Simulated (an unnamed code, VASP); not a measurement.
**InSb: VASP beside the unnamed code**

```
In Sb
1.0
     0.00000    2.93128    2.93128
     2.93128    0.00000    2.93128
     2.93128    2.93128    0.00000
In Sb
1 1
Direct
  0.00000 0.00000 0.00000
  0.25000 0.25000 0.25000
```

Alike in both runs: task relaxation of cell and atoms; functional PBE; k mesh 6 × 6 × 6; occupations gaussian, width 0.1 eV; no spin polarisation.

|  | VASP | unnamed code |
| --- | --- | --- |
| version | VASP 6.6.1 | unnamed code |
| potentials or method | VASP PAW PBE potentials, release 64 (In_d, Sb) | scalar-relativistic, plane waves, PAW |
| plane-wave cutoff (eV) | 600 | 420 |
| valence electrons in the cell | 18 | 28 |

|  | VASP | unnamed code | unnamed code less VASP |
| --- | --- | --- | --- |
| gap on the k mesh at the Fermi level, each at its own relaxed structure (eV) | none | none | - |
| relaxed volume (Å³/atom) | 36.57 | 36.42 | -0.156 |
| relaxed cell length with the largest relative difference (Å) | 4.694 | 4.688 | -0.0067 |
| energy change over the relaxation (meV/atom) | -825 | -827 | -2.0 |

A gap of «none» marks a metal or a gap that the smearing closes. The two sets of potentials don't hold the same shells in valence.

Caveats: the volume moved by over 15 % (VASP). The runs have no spin-orbit coupling, so splittings on Sb are missing.
